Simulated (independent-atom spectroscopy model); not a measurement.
**Photoelectron survey of NaCeSe₂**

Material: NaCeSe₂, density 4.815 g/cm³ (from a DFT-relaxed cell). Simulated survey. Each area is atoms × Dirac-Hartree-Slater cross section × dipole angular factor (unpolarised light) × TPP-2M mean free path, with flat transmission and tabulated elemental binding energies, so there are no chemical shifts. The TPP-2M gap parameter is set to 0, which shortens the paths if the solid is an insulator. Listed are full shells bound by more than 14 eV, with kinetic energy above 150 eV and area above 1 % of the strongest (a doublet is listed only if both partners pass the cuts on binding and kinetic energy, and then whole if its stronger partner passes 1 %); Auger lines and the 2s levels of N, O and F are left out, and shallow levels are bands in real solids.

Conditions: photon energy 1253.6 eV, 54.7° between source and analyser.

```csv
binding energy (eV),assignment,relative intensity
17.0,Ce 5p3/2,3.4
19.8,Ce 5p1/2,1.7
30.5,Na 2p,1.8
37.8,Ce 5s,1.7
54.6,Se 3d5/2,24.3
55.5,Se 3d3/2,16.7
63.5,Na 2s,3.3
109.0,Ce 4d,51.7
160.7,Se 3p3/2,41.5
166.5,Se 3p1/2,21.3
206.5,Ce 4p3/2,18.7
223.2,Ce 4p1/2,8.7
229.6,Se 3s,17.7
291.0,Ce 4s,7.1
883.8,Ce 3d5/2,100.0
902.4,Ce 3d3/2,66.4
1070.8,Na 1s,18.9
```

Q: How do the shares of the listed intensity compare with the atomic fractions?

A: Ce: 64.1 % of the intensity, 25.0 % of the atoms; Se: 30.0 % of the intensity, 50.0 % of the atoms; Na: 5.9 % of the intensity, 25.0 % of the atoms. Subshell cross sections and mean free paths differ from peak to peak.
